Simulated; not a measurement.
Crystal: Al2Cu.

```
Cu Al
1.0
     4.10518    0.00000    0.00000
     0.00000    4.10518    0.00000
     0.00000    0.00000    2.89131
Cu Al
1 2
Cartesian
  0.0000 0.0000 0.0000
  0.0000 2.0526 1.4457
  2.0526 0.0000 1.4457
```

The cell comes from a database or a generator and needn't be the stable form of this composition.

Base run:

```yaml
Program: an electronic-structure code
Functional: LDA
Potentials_or_basis: all-electron LAPW, scalar-relativistic
Cutoff: 233 eV
Density_cutoff: 930 eV
Basis_error_allowed: 0.002 eV/atom
k_mesh: 7 × 7 × 9
Occupations: fermi-dirac, width 0.05 eV
Spin: no spin polarisation
```

Its results: pressure -5.1 GPa.

After a change of settings the same cell gave: pressure -1.1 GPa. Which change was it?
A. functional from LDA to PBEsol; potentials or basis from all-electron LAPW, scalar-relativistic to all-electron LAPW, non-relativistic
B. functional from LDA to PBEsol; potentials or basis from all-electron LAPW, scalar-relativistic to all-electron LAPW, inner shells corrected to Dirac's equation
C. functional from LDA to r2SCAN
D. functional from LDA to PBEsol

A.

Not every run made on this cell is shown here.

Wall times with 3 atoms in the input: LDA band structure, 8 s; PBEsol band structure (4 runs), 6.1 to 10 s each; r2SCAN band structure, 9.7 s; PBEsol single point, 11 s. They ran on 2 threads of Arm Neoverse V1 or Arm Neoverse V2. The times give a sense of scale, and aren't a controlled comparison. The hosts were shared with other jobs. The program was a development build.
